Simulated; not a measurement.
Computed with DFT r2SCAN, scalar-relativistic, plane waves, PAW.

Structure of C:

```yaml
crystal:
  lattice:
    - [2.50319, 0.00000, 0.00000]
    - [-1.25160, 2.16783, 0.00000]
    - [0.00000, 0.00000, 4.16888]
  atoms:
    - { symbol: C, position: [0.33333, 0.66667, 0.06273] }
    - { symbol: C, position: [0.66667, 0.33333, 0.56273] }
    - { symbol: C, position: [0.33333, 0.66667, 0.43727] }
    - { symbol: C, position: [0.66667, 0.33333, 0.93727] }
```

Plane waves to 500 eV, a k mesh through Γ of 12×12×6 on the computed 4-atom cell and Gaussian smearing (0.02 eV); no spin polarisation.

Levels along Γ–M–K–Γ–A–L–H–A | L–M | H–K, in eV from a zero inside the gap, sorted by energy at each point. Points in fractions of the primitive reciprocal vectors: Γ (0.000 0.000 0.000), M (0.500 0.000 0.000), K (0.333 0.333 0.000), A (0.000 0.000 0.500), L (0.500 0.000 0.500), H (0.333 0.333 0.500).
| point | k (1/Å, with 2π) | band 5 | band 6 | band 7 | band 8 | band 9 | band 10 | band 11 |
| --- | --- | --- | --- | --- | --- | --- | --- | --- |
| Γ | 0.000 | -5.07 | -2.30 | -1.80 | -1.80 | 3.44 | 3.44 | 3.82 |
| - | 0.207 | -5.35 | -2.50 | -2.39 | -2.05 | 3.54 | 3.81 | 4.07 |
| - | 0.414 | -6.03 | -3.84 | -3.06 | -2.67 | 3.59 | 4.59 | 4.69 |
| - | 0.621 | -6.83 | -5.68 | -3.93 | -3.42 | 3.49 | 5.20 | 5.65 |
| - | 0.828 | -7.64 | -7.58 | -5.05 | -4.12 | 3.32 | 5.84 | 6.38 |
| - | 1.035 | -9.57 | -8.15 | -6.29 | -4.67 | 3.14 | 6.44 | 6.77 |
| - | 1.242 | -11.34 | -8.51 | -7.46 | -5.02 | 3.00 | 6.89 | 6.92 |
| M | 1.449 | -11.55 | -8.63 | -8.02 | -5.14 | 2.94 | 6.79 | 6.96 |
| - | 1.569 | -11.52 | -8.87 | -8.03 | -5.33 | 3.27 | 5.75 | 7.27 |
| - | 1.688 | -11.46 | -9.46 | -8.07 | -5.88 | 4.18 | 4.67 | 7.85 |
| - | 1.808 | -11.46 | -10.15 | -8.16 | -6.64 | 3.71 | 5.50 | 8.56 |
| - | 1.927 | -11.89 | -10.42 | -8.31 | -7.51 | 2.90 | 7.06 | 9.15 |
| - | 2.047 | -11.88 | -10.22 | -8.55 | -8.34 | 2.29 | 8.74 | 9.63 |
| - | 2.166 | -11.90 | -9.85 | -8.96 | -8.91 | 1.92 | 10.07 | 10.35 |
| K | 2.286 | -12.23 | -9.37 | -9.37 | -9.19 | 1.80 | 10.52 | 10.52 |
| - | 2.525 | -11.08 | -10.53 | -8.58 | -8.22 | 2.23 | 9.42 | 10.05 |
| - | 2.764 | -11.49 | -9.67 | -7.36 | -6.90 | 3.28 | 8.10 | 8.13 |
| - | 3.003 | -9.86 | -8.01 | -5.92 | -5.53 | 4.40 | 6.42 | 6.86 |
| - | 3.242 | -8.14 | -6.16 | -4.43 | -4.27 | 4.80 | 5.11 | 5.74 |
| - | 3.481 | -6.57 | -4.24 | -3.26 | -3.09 | 4.17 | 4.47 | 4.83 |
| - | 3.720 | -5.46 | -2.56 | -2.56 | -2.14 | 3.62 | 3.85 | 4.14 |
| Γ | 3.959 | -5.07 | -2.30 | -1.80 | -1.80 | 3.44 | 3.44 | 3.82 |
| - | 4.067 | -5.04 | -2.57 | -1.87 | -1.87 | 3.52 | 3.52 | 3.99 |
| - | 4.175 | -4.96 | -3.29 | -2.06 | -2.06 | 3.73 | 3.73 | 4.40 |
| - | 4.282 | -4.81 | -4.29 | -2.34 | -2.34 | 4.04 | 4.04 | 4.89 |
| - | 4.390 | -4.62 | -4.62 | -2.68 | -2.68 | 4.43 | 4.43 | 5.36 |
| - | 4.497 | -4.38 | -4.38 | -3.04 | -3.04 | 4.88 | 4.88 | 5.76 |
| - | 4.605 | -4.09 | -4.09 | -3.41 | -3.41 | 5.36 | 5.36 | 6.06 |
| A | 4.713 | -3.76 | -3.76 | -3.76 | -3.76 | 5.86 | 5.86 | 5.86 |
| - | 4.920 | -4.41 | -4.41 | -4.02 | -4.02 | 5.75 | 5.75 | 6.27 |
| - | 5.127 | -5.96 | -5.96 | -4.67 | -4.67 | 5.34 | 5.34 | 7.33 |
| - | 5.334 | -7.56 | -7.56 | -5.45 | -5.45 | 4.82 | 4.82 | 8.32 |
| - | 5.541 | -7.75 | -7.75 | -6.16 | -6.16 | 4.39 | 4.39 | 7.84 |
| - | 5.748 | -7.38 | -7.38 | -6.73 | -6.73 | 4.16 | 4.16 | 6.73 |
| - | 5.955 | -7.08 | -7.08 | -7.05 | -7.05 | 4.20 | 4.20 | 5.64 |
| L | 6.162 | -7.20 | -7.20 | -6.92 | -6.92 | 4.41 | 4.41 | 5.04 |
| - | 6.282 | -7.53 | -7.53 | -6.81 | -6.81 | 4.70 | 4.70 | 5.08 |
| - | 6.401 | -8.22 | -8.22 | -6.70 | -6.70 | 5.14 | 5.14 | 5.54 |
| - | 6.521 | -9.10 | -9.10 | -6.61 | -6.61 | 5.30 | 5.30 | 6.67 |
| - | 6.640 | -10.05 | -10.05 | -6.52 | -6.52 | 5.50 | 5.50 | 7.83 |
| - | 6.760 | -10.93 | -10.93 | -6.44 | -6.44 | 5.71 | 5.71 | 8.21 |
| - | 6.879 | -11.55 | -11.55 | -6.38 | -6.38 | 5.90 | 5.90 | 7.95 |
| H | 6.999 | -11.77 | -11.77 | -6.36 | -6.36 | 5.97 | 5.97 | 7.81 |
| - | 7.238 | -11.15 | -11.15 | -6.47 | -6.47 | 5.84 | 5.84 | 8.28 |
| - | 7.477 | -9.88 | -9.88 | -6.82 | -6.82 | 5.88 | 5.88 | 9.05 |
| - | 7.716 | -8.38 | -8.38 | -7.23 | -7.23 | 6.13 | 6.13 | 7.94 |
| - | 7.955 | -7.68 | -7.68 | -6.54 | -6.54 | 6.23 | 6.23 | 6.96 |
| - | 8.194 | -6.37 | -6.37 | -5.14 | -5.14 | 6.05 | 6.05 | 6.41 |
| - | 8.433 | -4.59 | -4.59 | -4.13 | -4.13 | 5.88 | 5.88 | 6.13 |
| A | 8.672 | -3.76 | -3.76 | -3.76 | -3.76 | 5.86 | 5.86 | 5.86 |
| L | 8.672 | -7.20 | -7.20 | -6.92 | -6.92 | 4.41 | 4.41 | 5.04 |
| - | 8.780 | -7.55 | -7.48 | -6.82 | -6.59 | 4.04 | 4.53 | 4.91 |
| - | 8.887 | -8.19 | -7.87 | -6.53 | -6.42 | 3.71 | 4.48 | 5.35 |
| - | 8.995 | -8.99 | -8.14 | -6.72 | -6.03 | 3.44 | 4.74 | 5.82 |
| - | 9.103 | -9.82 | -8.35 | -7.09 | -5.68 | 3.23 | 5.25 | 6.28 |
| - | 9.210 | -10.61 | -8.51 | -7.52 | -5.39 | 3.07 | 5.90 | 6.67 |
| - | 9.318 | -11.26 | -8.60 | -7.88 | -5.20 | 2.98 | 6.51 | 6.95 |
| M | 9.426 | -11.55 | -8.63 | -8.02 | -5.14 | 2.94 | 6.79 | 6.96 |
| H | 9.426 | -11.77 | -11.77 | -6.36 | -6.36 | 5.97 | 5.97 | 7.81 |
| - | 9.533 | -12.18 | -11.31 | -6.49 | -6.49 | 6.16 | 6.16 | 6.49 |
| - | 9.641 | -12.55 | -10.83 | -6.85 | -6.85 | 5.25 | 6.67 | 6.67 |
| - | 9.749 | -12.86 | -10.35 | -7.39 | -7.39 | 4.13 | 7.43 | 7.43 |
| - | 9.856 | -13.10 | -9.90 | -8.01 | -8.01 | 3.18 | 8.37 | 8.37 |
| - | 9.964 | -12.88 | -9.53 | -8.64 | -8.64 | 2.44 | 9.34 | 9.34 |
| - | 10.072 | -12.42 | -9.28 | -9.16 | -9.16 | 1.96 | 10.16 | 10.16 |
| K | 10.179 | -12.23 | -9.37 | -9.37 | -9.19 | 1.80 | 10.52 | 10.52 |

Time and hardware: a run of the r2SCAN single point behind this (4 atoms in its input) took 39 s on one thread of Intel Xeon Platinum 8488C (Sapphire Rapids), with a peak memory of 0.43 GiB. The command was `dft run input.yaml --threads 1 --pin off --max-ram 2560MiB --backend cpu --events-out ev --progress --plain --runs-dir out`. The host was shared, and the program was a development build.
